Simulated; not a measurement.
## NaI: the effect of functional

The system is NaI.

```
CELL_PARAMETERS angstrom
0.00000 3.25783 3.25783
3.25783 0.00000 3.25783
3.25783 3.25783 0.00000
ATOMIC_POSITIONS crystal
I 0.50000 0.50000 0.50000
Na 0.00000 0.00000 0.00000
```

The cell isn't the ideal one: volume scaled by 1.02.

Alike in all runs:

```yaml
Program: an electronic-structure code
Task: single point
Potentials_or_basis: all-electron LAPW, scalar-relativistic
Basis_error_allowed: 0.001 eV/atom
k_mesh: 7 × 7 × 7
Occupations: fermi-dirac, width 0.05 eV
Spin: no spin polarisation
```

Question: One run gave: gap on the mesh 3.28 eV; pressure -1.9 GPa. Which functional did it use?
A. LDA
B. PBEsol
C. r2SCAN

Answer: A.

```tsv
functional	cutoff	gap on the mesh (eV)	pressure (GPa)
LDA	131 eV (chosen from the basis error)	3.28	-1.9
PBEsol	130 eV (chosen from the basis error)	3.46	-0.8
r2SCAN	131 eV (chosen from the basis error)	4.37	-0.4
```

Caveats: spin-orbit coupling is left out, which moves the levels of the heavy elements.

Wall time of the runs with 2 atoms in the input: LDA single point, 2.8 s; PBEsol single point, 3 s; r2SCAN single point, 3.9 s. They ran on one thread of Arm Neoverse V2. The times give a sense of scale, and aren't a controlled comparison. The hosts were shared with other jobs. The program was a development build.
